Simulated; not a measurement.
A series in volume scale on Re

Results calculated with an electronic-structure code, not measured. Periodic Kohn-Sham DFT of a crystal at fixed atoms, scaled to volume_scale times the given cell; pressure positive in compression, energy less spherical unpolarised free atoms, largest_vzz the field gradient of largest size among the nuclei.

The cell before it is scaled or strained (space group Fm-3m, No. 225):
```
cell vectors (Å)
   0.0000     1.9750     1.9750
   1.9750     0.0000     1.9750
   1.9750     1.9750     0.0000
atoms (fractions of the cell vectors)
Re  0.00000  0.00000  0.00000
```

Settings of every row: method all-electron PAW; functional PBE; relativity scalar; k mesh 14x14x14; filling fermi-dirac; smearing width 0.03 eV; nucleus gaussian.

Atom start moment: 0 on all atoms.

Limits: cell far from its zero-pressure volume; no spin-orbit coupling on heavy atoms.

```
row  volume scale  V (Å³/atom)  pressure (GPa)
  1          0.94       14.483          13.614
  2          0.96       14.791           5.227
  3          0.98       15.099               ?
  4          0.99       15.253          -5.752
  5          1.01       15.562         -12.131
  6          1.02       15.716         -15.068
  7          1.04       16.024         -20.473
```

Question: what pressure should row 3 give?

Worked fit of pressure. Take u = (V_r/V)^(2/3) − 1 with V_r = 15.407 Å³ an atom, which is twice the finite (Eulerian) strain; such expansions in the strain, on which the Birch-Murnaghan equation of state is built, carry the rest volume and the bulk modulus. The shown rows have u = 0.04209, 0.02758, 0.00672, -0.00665, -0.01315, -0.02584. Least squares give pressure = −9.0193 + 477.633 × u + 1368.08 × u² + 1433 × u³ GPa; a parabola predicts inner rows, each left out in turn, worse (root mean square 0.019 against 0.0079 GPa). The rows lie off it by -0.001, 0.002, -0.005, 0.004, -0.001, 0.000 (root mean square 0.0028 GPa). The pressure vanishes at u = 0.0179, or V = 15 Å³ an atom, and there the bulk modulus at fixed shape and fractions is B = −V dP/dV = (2/3)(1 + u) dP/du = 358 GPa. The withheld row has u = 0.01355, so the fit gives −9.0193 + 477.633 × (0.01355) + 1368.08 × (0.01355)² + 1433 × (0.01355)³ = -2.293 GPa.

The calculation gave -2.29 GPa. The fit lies 0.003 GPa (0.0088 % of the column's range) below it; its largest miss of a shown row is 0.005 GPa.

Run times: 7 timed runs behind this took 8 to 8.7 s of wall time each (median 8.1 s), on one thread of Arm Neoverse V2. Launch command: `dft run input.yaml --threads 1 --pin off --max-ram 3072MiB --backend cpu --events-out ev --progress --plain --runs-dir out`. The hosts were shared, and the program was a development build.
